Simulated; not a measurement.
NbB2:

```
Nb B
1.0
     3.08600    0.00000    0.00000
    -1.54300    2.67255    0.00000
     0.00000    0.00000    3.30600
Nb B
1 2
Direct
  0.00000 0.00000 0.00000
  0.66667 0.33333 0.50000
  0.33333 0.66667 0.50000
```

Base run:

```yaml
Program: an electronic-structure code
Functional: revPBE
Potentials_or_basis: built-in PAW
Cutoff: "420 eV (not typed: the program's choice for these potentials)"
k_mesh: 10 × 10 × 8
Occupations: fermi-dirac, width 0.05 eV
Spin: no spin polarisation
```

Its results: band gap on the k mesh none (metal or under the smearing width); pressure 9.4 GPa.

Question: The run is repeated on the same cell with these changes: functional from revPBE to BLYP. What comes out?

Answer: Band gap on the k mesh none (metal or under the smearing width); pressure 15.1 GPa.

Caveats: the PAW data sets come from PBE, with cores solved anew for the run's functional, which leaves a small shift of forces and pressure; so large a pressure means that the cell lies far from this level's equilibrium, or that cutoff or potentials fall short (some runs).

Wall time of the runs with 3 atoms in the input: BLYP band structure, 0.75 s; revPBE band structure, 0.81 s. They ran on 2 threads of AMD EPYC 9R45 (Zen 5). Each time covers all that its run computed. The hosts were shared, so the times are rough. The program was a development build.
